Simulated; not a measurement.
# MoP (P-6m2): further runs

One crystal, MoP, is run at these levels: PBE, r2SCAN, LDA; tasks: elastic constants, band structure.

Everything below comes from runs of the program. Logs are shortened: lines on timing, memory, paths and dates and some standing lists are left out, and cuts for length are marked.

## 1. Starting point

Symmetry: P-6m2, No. 187, hexagonal system. The conventional cell has a = 3.223 Å, b = 3.223 Å, c = 3.191 Å, α = 90.00°, β = 90.00°, γ = 120.00°. Around Mo (site symmetry -6m2) lie 6 P at 2.45 Å. P (site symmetry -6m2) has 6 Mo at 2.45 Å as nearest neighbours.

## 2. Elastic constants, PBE

File input.yaml:

```yaml
crystal:
  lattice:
    - [3.223, 0.0, 0.0]
    - [-1.6115, 2.7911998764, 0.0]
    - [0.0, 0.0, 3.191]
  atoms:
    - { symbol: Mo, position: [0.0, 0.0, 0.0] }
    - { symbol: P, position: [0.3333333333, 0.6666666667, 0.5] }
hamiltonian:
  xc: pbe
  pseudopotentials: { kind: paw }
kpoints:
  mp_grid: { grid: [7, 7, 6] }
scf:
  occupations: { method: fermi_dirac, width: 0.05 }
output:
  forces: true
  stress: true
elastic:
  mode: relaxed_ion
  stencil: two_point
```

Potentials or basis: built-in PAW.

Command:

```
dft run input.yaml --threads 2 --pin off --max-ram 5632MiB --backend cpu --events-out ev --progress --plain --runs-dir out
```

The program printed:

```text
Warning: RAYON_NUM_THREADS=2 ignored (pool sized by the plan → 2); use --threads N
Engine: dft, x86_64-unknown-linux-gnu
Pseudopotentials: kind: paw
Pseudopotential: Mo, paw, valence charge 14, recommended cutoff 420 eV (normal), Mo.paw
Pseudopotential: P, paw, valence charge 5, recommended cutoff 420 eV (normal), P.paw
Functional definition: PBE
  parameter kappa = 0.804
  parameter beta = 0.06672455060314922
  exchange = pbe_x(kappa = kappa, mu = beta*pi^2/3)
  correlation = pbe_c(beta = beta)
Crystal: 2 atoms, lattice volume = 28.706 Å³
Basis set: ecut = 420 eV, 551 PW (Γ), exchange–correlation on 48×48×48 points (8 copies of the dense FFT grid, shifted against one another)
Bands: 14, of which v1, the nominal top of the filled ones, is band 10 counted from 1 (9 counted from 0)
Symmetry: 12 space group operations
Space group: P-6m2 (ITA 187), of the structure as read, at distance tolerance 3.1e-5 Å
k-points: 32 of 294 (time reversal used)
Non-local potential: Mo, projectors of the file, l = 0: 3, l = 1: 2, l = 2: 2, l = 3: 1
Non-local potential: P, projectors of the file, l = 0: 2, l = 1: 2, l = 2: 2
PAW form: soft (Blöchl's): semilocal exchange-correlation on the pseudo side does not see the compensation charge
PAW one-centre angular grid: Mo, 590 points (default); XC on 64 Gauss nodes
PAW one-centre angular grid: P, 110 points (default); XC on 64 Gauss nodes
Initial density: superposition of atomic densities (neutral atoms: chi_scale 0, normalization atom), corrected by the library's trained network
Initial wavefunctions: pseudopotential atomic-orbital guess
Functional: x = pbe(κ = 0.804, μ = 0.2195149727645171), c = pbe(β = 0.06672455060314922)
SCF iter   1: F=—  HF=-5713.075900 eV  |F-HF|=—  |Δ(HF+E_count)|=         —  Δρ=6.40e-3  dr2=3.88e-3  ethr=1.77e-3  ⟨swp⟩=5.5  Hψ=2644  notcnv=0
preconditioner: auto → none  [metal: Δε(μ)=0.203 eV  Ē_g=8.829 eV  σ=0.050 eV  W_gap=0.49  n_scr=8 (ndim 8)  ℏωp=23.0 eV  f_vac=0.000  D(μ)=1.21/eV (n_scr^D=8)  sad-step TF]
SCF iter   2: F=—  HF=-5713.077397 eV  |F-HF|=—  |Δ(HF+E_count)|=   1.50e-3  Δρ=3.81e-3  dr2=1.65e-3  ethr=2.04e-5  ⟨swp⟩=1.0  Hψ=705  notcnv=0
SCF iter   3: F=—  HF=-5713.078215 eV  |F-HF|=—  |Δ(HF+E_count)|=   8.19e-4  Δρ=2.98e-4  dr2=1.82e-5  ethr=8.68e-6  ⟨swp⟩=2.2  Hψ=622  notcnv=0
SCF iter   4: F=—  HF=-5713.078213 eV  |F-HF|=—  |Δ(HF+E_count)|=   2.05e-6  Δρ=6.58e-5  dr2=4.88e-7  ethr=9.60e-8  ⟨swp⟩=2.2  Hψ=726  notcnv=0
SCF iter   5: F=—  HF=-5713.078216 eV  |F-HF|=—  |Δ(HF+E_count)|=   2.98e-6  Δρ=9.82e-6  dr2=1.42e-8  ethr=2.57e-9  ⟨swp⟩=2.6  Hψ=700  notcnv=0
SCF iter   6: F=—  HF=-5713.078216 eV  |F-HF|=—  |Δ(HF+E_count)|=   8.56e-9  Δρ=1.96e-6  dr2=9.40e-10  ethr=7.49e-11  ⟨swp⟩=2.4  Hψ=719  notcnv=0
SCF iter   7: F=—  HF=-5713.078216 eV  |F-HF|=—  |Δ(HF+E_count)|=  1.05e-10  Δρ=5.19e-7  dr2=5.56e-11  ethr=4.95e-12  ⟨swp⟩=2.7  Hψ=705  notcnv=0
SCF iter   8: F=—  HF=-5713.078216 eV  |F-HF|=—  |Δ(HF+E_count)|=  1.09e-11  Δρ=3.58e-8  dr2=1.75e-13  ethr=2.92e-13 (applied; sched 1.00e-12)  ⟨swp⟩=2.6  Hψ=684  notcnv=0
SCF iter   9: F=-5713.078216 eV  HF=-5713.078216 eV  |F-HF|=2.73e-12  |Δ(HF+E_count)|=  9.09e-13  Δρ=5.75e-9  dr2=3.11e-15  ethr=1.00e-12  ⟨swp⟩=4.4  Hψ=1433  notcnv=0
SCF 1 converged in 9 iterations: F = -5713.078216 eV  dr2 = 3.11e-15
[... 240 lines left out ...]
  E_local      = -1025.541301  (includes V_loc(G=0)·N_el)
  E_nonlocal   = 176.310709
  E_hartree    = 357.082640
  E_xc         = -247.551295
  E_vxc        = -293.281107  (∫ρ·V_xc dr)
  E_paw        = -3770.833887  (= ΣΔE_a)
  E_vpaw       = -151.699106  (= ΣTr[D̂ρ^β])
  E_aug_tail   = 0.000052  (compensation charges beyond the density's cutoff)
  E_ewald      = -1719.999773
  E_smearing   = -0.009039  (= −TS)
  E_closure    = 0.000000  (closes the sum)
  Σ components = -5713.078216   (vs F -5713.078216, Δ=0.00e0)
--- Forces (eV/Å), atoms counted from 1 ---
  atom   1  Mo     0.00000000    -0.00000000     0.00000000
  atom   2  P      0.00000000    -0.00000000     0.00000000
  max |Σ_I F_I| component: 1.67e-16 eV/Å
--- Stress (GPa, compression-positive) ---
        3.087755       0.000000       0.000000
        0.000000       3.087755       0.000000
        0.000000       0.000000       1.595487
  P = ⅓ Tr σ = 2.5903 GPa (25.903 kbar)
--- Band table (eV; the first three rows and the last of 32) ---
  k-point 0: bands = ["-43.9317", "-18.0965", "-17.8671", "-17.8671", "3.3328", "13.0828", "13.9657", "13.9657", "16.5533", "17.5306", "17.5306", "21.3893", "21.3893", "22.8174"]
  k-point 1: bands = ["-43.9267", "-18.1712", "-17.8607", "-17.8607", "3.7735", "12.4599", "14.1666", "14.1666", "16.5506", "16.6403", "16.6403", "21.8292", "21.8292", "23.1751"]
  k-point 2: bands = ["-43.9168", "-18.3178", "-17.8477", "-17.8477", "4.9026", "10.6510", "14.5359", "14.5359", "15.6679", "15.6679", "17.6157", "20.9231", "20.9231", "24.0684"]
  k-point 31: bands = ["-43.8777", "-18.3070", "-18.1003", "-18.0138", "6.3704", "10.5977", "11.5038", "13.9429", "15.7787", "18.9217", "20.4150", "20.4759", "21.9552", "22.9049"]
--- Elastic constants: 3 strain directions × 2 members + reference (group order 12) ---
  dense FFT box of the reference and of every strained cell: 24×24×24
  strains applied: 11, 33, 23; error gains: componentwise 1.00 (the most a stress slope's error grows in a printed constant), spectral 1.41 (1 for all six strains in a standard setting)
  C = ∂σ_k/∂η_j (tension-positive GPa; Voigt order 11 22 33 23 13 12):
       359.232    132.181    156.656      0.000      0.000      0.000
       132.181    359.232    156.656      0.000      0.000      0.000
       155.119    155.119    508.953      0.000      0.000      0.000
         0.000      0.000      0.000    175.669      0.000      0.000
         0.000      0.000      0.000      0.000    175.669      0.000
         0.000      0.000      0.000      0.000      0.000    113.525
  reference stress σ⁰ (GPa):     -3.088     -3.088     -1.595     -0.000     -0.000     -0.000
  C* (energy form; C + prestress term) asymmetry max|C*_kj − C*_jk| = 4.474e-2 GPa — a small one proves nothing (zero by symmetry where the batch's group is 432, −43m or m−3m); a large one is finite-difference/SCF noise where every solve meets its electron count
  moduli (Voigt/Reuss/Hill, GPa): K = 235.04/227.49/231.26   G = 145.20/138.89/142.04   E = 353.72   ν = 0.245
  mechanically stable: yes (min eigenvalue of sym C = 113.53 GPa)
  the stresses are not corrected for the forces that the relaxations left standing (`elastic.f_tol`)
  strain η (Voigt 11):  stress-route row diagonal C_11 = 359.23 GPa, energy-path curvature d²(F+E_count+ΔE)/dδ²/Ω₀ = 359.32 GPa
         δ    σ_11 (GPa)             F (eV)   n_scf  n_hpsi   n_pw
    -2.000e-3      -3.8110       -5713.0769806      10   16224    580   relax 3 steps, max|allowed force component| 7.16e-7 eV/Å
     2.000e-3      -2.3741       -5713.0791921      10   16232    580   relax 3 steps, max|allowed force component| 5.51e-8 eV/Å
  strain η (Voigt 33):  stress-route row diagonal C_33 = 508.95 GPa, energy-path curvature d²(F+E_count+ΔE)/dδ²/Ω₀ = 508.79 GPa
         δ    σ_33 (GPa)             F (eV)   n_scf  n_hpsi   n_pw
    -2.000e-3      -2.6188       -5713.0774644       7    7838    580   relax 0 steps, max|allowed force component| 1.85e-17 eV/Å
     2.000e-3      -0.5830       -5713.0786114       5    6038    581   relax 0 steps, max|allowed force component| 0.00e0 eV/Å
  strain η (Voigt 23):  stress-route row diagonal C_44 = 175.67 GPa, energy-path curvature d²(F+E_count+ΔE)/dδ²/Ω₀ = 176.85 GPa
         δ    σ_23 (GPa)             F (eV)   n_scf  n_hpsi   n_pw
    -2.000e-3      -0.3513       -5713.0781523      10   22401    580   relax 2 steps, max|allowed force component| 1.36e-5 eV/Å
     2.000e-3       0.3513       -5713.0781523      10   22352    580   relax 2 steps, max|allowed force component| 1.36e-5 eV/Å
```

elastic.tsv:

```text
# convention: tension-positive GPa; Voigt order 11 22 33 23 13 12; engineering shear strains; stresses and constants hold the Pulay correction, whose part of sigma0, of c and of each member's stress the lines and columns named pulay_correction_..._gpa give (of c_energy it is that of c and, on the columns of strains 1 to 3, that of sigma0; of a layer's constants it is that of c in the plane, times a tenth of its plane spacing in ang); where a line pulay_correction_withheld stands none holds it
[... 15 lines left out ...]
6	0.0000000000e0	0.0000000000e0	0.0000000000e0	0.0000000000e0	0.0000000000e0	1.1352549976e2	-7.4115557858e-16	-7.4115557858e-16	-7.4115557858e-16	0.0000000000e0	0.0000000000e0	1.1352549976e2	0.0000000000e0	0.0000000000e0	-6.5738408768e-32	0.0000000000e0	0.0000000000e0	-2.3529858907e-2
```

elastic_members.tsv:

```text
# convention: tension-positive GPa; Voigt order 11 22 33 23 13 12; engineering shear strains; stresses and constants hold the Pulay correction, whose part of sigma0, of c and of each member's stress the lines and columns named pulay_correction_..._gpa give (of c_energy it is that of c and, on the columns of strains 1 to 3, that of sigma0; of a layer's constants it is that of c in the plane, times a tenth of its plane spacing in ang); where a line pulay_correction_withheld stands none holds it
[... 13 lines left out ...]
3	2.0000000000e-3	-3.0886675022e0	-3.0890171866e0	-1.5969046659e0	3.5133827341e-1	-0.0000000000e0	-0.0000000000e0	-5.7130781523e3	-5.7130736331e3	10	22352	580	2	1.3644952977e-5	0.0000000000e0	-3.8402771130e-2	-3.8451834077e-2	-4.3633036436e-2	2.6777556516e-5	-0.0000000000e0	-0.0000000000e0	9.9602717070e-6	0.0000000000e0
```

It took 72 s on 2 threads of Intel Xeon at 2.50GHz (Skylake/Cascade Lake), shared host; peak memory 0.39 GiB.

What came out:

```yaml
Free_energy: -5713.0782 eV
Pressure: 2.6 GPa
Band_gap_on_the_k_mesh: none (metal or under the smearing width)
Voigt_bulk_modulus: 235 GPa
```

Stress tensor (GPa, compression positive):
```
3.09 0.00 0.00
0.00 3.09 0.00
0.00 0.00 1.60
```

Levels at points of the mesh, in eV from the Fermi level:
| k point | band 8 | band 9 | band 10 | band 11 | band 12 | band 13 |
| --- | --- | --- | --- | --- | --- | --- |
| (0.00, 0.00, 0.00) | -3.22 | -0.63 | 0.35 | 0.35 | 4.21 | 4.21 |
| (0.00, 0.00, -0.50) | -2.64 | -1.59 | -1.59 | 1.41 | 3.02 | 3.02 |

Elastic tensor in Voigt notation (GPa, in the Cartesian axes of the cell as first typed):
```
359 132 157   0   0   0
132 359 157   0   0   0
155 155 509   0   0   0
  0   0   0 176   0   0
  0   0   0   0 176   0
  0   0   0   0   0 114
```

Caveat: elastic constants of metals need much finer meshes, so these are rough.

(Continued in part 2 of 2.)
